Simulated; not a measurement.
The system is NiI2.

```
CELL_PARAMETERS angstrom
1.94600 1.12352 6.54467
-1.94600 1.12352 6.54467
0.00000 -2.24705 6.54467
ATOMIC_POSITIONS crystal
I 0.75000 0.75000 0.75000
I 0.25000 0.25000 0.25000
Ni 0.00000 0.00000 0.00000
```

Base run:

| Item | Value |
| --- | --- |
| Program | unnamed code |
| Functional | PBEsol |
| Potentials or basis | built-in PAW |
| Cutoff | 420 eV |
| Density cutoff | 1680 eV |
| k mesh | 8 × 8 × 8 |
| Occupations | fermi-dirac, width 0.05 eV |
| Spin | collinear spin, ferromagnetic start |
| Starting moments | [0.0, 0.0, 1.0] μB |
| Hubbard terms | Ni d U = 5 eV |

Its results: band gap on the k mesh 0.69 eV, indirect (least direct gap 1.07 eV); pressure -1.6 GPa; net moment 2.00 μB per cell; site moments I +0.17; Ni +1.46 μB; largest force 0.758 eV/Å.

Task: The run is repeated on the same cell with these changes: hubbard terms from Ni d U = 5 eV to Ni d U = 6 eV. What comes out?

Result: Band gap on the k mesh 0.88 eV, indirect (least direct gap 1.25 eV); pressure -1.2 GPa; net moment 2.00 μB per cell; site moments I +0.16; Ni +1.51 μB; largest force 0.696 eV/Å.

Caveats: the magnetic or orbital state may not be the lowest; spin-orbit coupling is left out, which moves the levels of the heavy elements; the PAW data sets come from PBE, with cores solved anew for the run's functional, which leaves a small shift of forces and pressure; the density of states is complete only up to the lowest level of the last band computed.

A k mesh can miss the band edges.

Not every run made on this cell is shown here.

Timing: of two timed runs behind this (inputs of 3 atoms), the shorter took 47 s of wall time and the longer 99 s, on 2 threads of Arm Neoverse V1. Launch command: `dft run input.yaml --threads 2 --pin off --max-ram 5632MiB --backend cpu --events-out ev --progress --plain --runs-dir out`. The hosts were shared, and the program was a development build.
